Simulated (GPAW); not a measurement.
Here is a GPAW 26.7.0 calculation.

run.py

```python
from ase.dft.bandgap import bandgap
from ase.io import read, write
from ase.units import GPa
from gpaw import GPAW, PW, setup_paths

setup_paths.insert(0, '.')

atoms = read('POSCAR')

calc = GPAW(mode=PW(600),
            xc='LDA',
            kpts={'size': (6, 6, 3), 'gamma': True},
            occupations={'name': 'fermi-dirac', 'width': 0.05},
            nbands=24,
            convergence={'density': 1e-05, 'energy': 1e-05},
            maxiter=150,
            txt='gpaw.txt')
atoms.calc = calc
energy = atoms.get_potential_energy()
forces = atoms.get_forces()
stress = atoms.get_stress()
calc.write('gs.gpw')
write('result.traj', atoms)
print(f'Energy: {energy:.6f} eV')
print('Forces (eV/A):')
print(forces.round(4))
print('Stress (GPa):', (stress / GPa).round(3))
print('Fermi level:', round(calc.get_fermi_level(), 4), 'eV')
print(f'Gap: {bandgap(calc)[0]:.4f} eV, direct: {bandgap(calc, direct=True)[0]:.4f} eV')

path = atoms.cell.bandpath('GMKGALHA,LM,KH', npoints=100, eps=1e-4)
bs_calc = calc.fixed_density(kpts=path, symmetry='off', nbands=38,
                             convergence={'bands': 'CBM+6.0', 'eigenstates': 1e-6}, txt='bands.txt')
bs = bs_calc.band_structure()
bs.write('bs.json')
print(f'Gap on the path: {bandgap(bs_calc)[0]:.4f} eV')
```

POSCAR

```
SnS2
1.0
    3.6390000000      0.0000000000      0.0000000000
   -1.8195000000      3.1514664444      0.0000000000
    0.0000000000      0.0000000000      5.8680000000
Sn S
1 2
Direct
    0.0000000000      0.0000000000      0.0000000000
    0.6666666667      0.3333333333      0.7500000000
    0.3333333333      0.6666666667      0.2500000000
```

Potentials or basis: PAW data sets generated in the run's folder for this functional, pw.

The run is started by

```console
$ gpaw-setup -f LDA S Sn
$ OMP_NUM_THREADS=1 python run.py
```

(1) Predict the pressure.

(2) What does it give for the band gap along the path?

## Answers

(1) -1.0 GPa.

(2) 1.24 eV, indirect (least direct gap 1.73 eV).

Caveat: spin-orbit coupling is left out, which moves the levels of the heavy elements.

Cost: the LDA band structure behind this (3 atoms in its input) took 1.9 min of wall time on one thread of Arm Neoverse V1. The host was shared with other jobs.
